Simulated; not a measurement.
**Levels at Γ against strain in BaO**

```
CELL_PARAMETERS angstrom
0.00000 2.75000 2.75000
2.75000 0.00000 2.75000
2.75000 2.75000 0.00000
ATOMIC_POSITIONS crystal
Ba 0.00000 0.00000 0.00000
O 0.50000 0.50000 0.50000
```

Atom numbers follow the list: Ba1, O2.

Conventional cell: a = 5.500 Å, b = 5.500 Å, c = 5.500 Å, α = 90.00°, β = 90.00°, γ = 90.00°. Around Ba (atom 1) lie 6 O at 2.75 Å. O (atom 2) has 6 Ba at 2.75 Å as nearest neighbours.

The geometry is COD entry 5910030, unchecked; take it as a test cell. It differs from other determinations.

Spin–orbit coupling is left out, though it moves levels of the heavy atoms by tenths of an eV or more.

The calculation used an electronic-structure code, DFT, LDA, all-electron LAPW, scalar-relativistic.

The runs use a Γ-centred 8×8×8 k mesh, Fermi–Dirac smearing of 0.02 eV, basis error target 0.5 meV/atom, no spin polarisation.

The strain is applied along the Cartesian axes of the cell as listed (the other components stay zero). Fractional coordinates are held (clamped ions).

The valence-band top of this crystal doesn't lie at Γ but 0.53 eV above the top filled level there.

Only quantities that a quadratic follows smoothly over the whole series are listed; rougher ones are left out.

```csv
εzz,"direct gap at Γ, from the mean of the top three filled levels (eV)",singlet less doublet of the top filled triplet at Γ (eV)
-0.0300,4.168,0.179
-0.0200,4.109,0.112
0.0000,3.976,0.000
0.0100,3.901,-0.047
0.0200,3.823,-0.090
0.0300,3.742,-0.127
```

Fit the series and give the slopes at zero strain.

Least-squares fits y = p0 + p1 x + p2 x² to the rows give direct gap at Γ, from the mean of the top three filled levels (eV): p1 = -7.12, p2 = -23; singlet less doublet of the top filled triplet at Γ (eV): p1 = -5.08, p2 = 29. Without spin–orbit coupling the singlet lies 3b(εzz − εxx) above the doublet in the usual convention, so the shear deformation potential is b = -1.69 eV.

One run, at εzz = -0.0100, is withheld. Predict its row.

The fits give 4.044, 0.054; the run gave 4.045, 0.053.

Time and hardware: 7 timed runs behind this (inputs of 2 atoms) took 6.6 to 12 s of wall time each (median 11 s), on one thread of Intel Xeon 6975P-C (Granite Rapids) or Intel Xeon Platinum 8488C (Sapphire Rapids). Launch command: `dft run input.yaml --threads 1 --pin off --max-ram 3072MiB --backend cpu --events-out ev --progress --plain --runs-dir out`. The hosts were shared, and the program was a development build.
